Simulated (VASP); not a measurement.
Wanted: the native input for a VASP 6.6.1 run.

```yaml
Task: single point
Functional: PBE
Potentials_or_basis: VASP PAW PBE potentials, release 64 (Ag, Pd)
Cutoff: 520 eV
k_mesh: 9 × 9 × 9
Occupations: gaussian, width 0.1 eV
Spin: no spin polarisation
Dipole_correction: no
Further_INCAR_settings: ALGO = Normal; EDIFF = 1e-06; NBANDS = 18
```

The structure of AgPd lies in POSCAR:

```
AgPd
1.0
    1.4237025860      0.8219752395      4.6768252691
   -1.4237025860      0.8219752395      4.6768252691
    0.0000000000     -1.6439499744      4.6768253577
Ag Pd
1 1
Direct
    0.0000000000      0.0000000000      0.0000000000
    0.5000000000      0.5000000000      0.5000000000
```

The cell comes from a database or a generator and needn't be the stable form of this composition.

The input as run:

INCAR

```
SYSTEM = AgPd
PREC = Accurate
ENCUT = 520
EDIFF = 1E-6
ISMEAR = 0
SIGMA = 0.1
LREAL = .FALSE.
LASPH = .TRUE.
NELM = 100
ALGO = Normal
ISIF = 2
LWAVE = .FALSE.
LCHARG = .FALSE.
GGA = PE
NBANDS = 18
```

KPOINTS

```
regular mesh
0
G
  9 9 9
  0 0 0
```

Potentials or basis: VASP PAW PBE potentials, release 64 (Ag, Pd).

Launch:

```sh
$ cat potpaw_PBE.64/Ag/POTCAR potpaw_PBE.64/Pd/POTCAR > POTCAR
$ mpirun -np 1 vasp_std > vasp.out
```

It gave:

| Quantity | Value |
| --- | --- |
| Pressure | -0.3 GPa |
| Band gap on the k mesh | none (metal or under the smearing width) |

Run time: 80 s on 1 thread of Intel(R) Xeon(R) Platinum 8559C (Emerald Rapids), with other jobs on the host, peak memory 0.26 GiB.
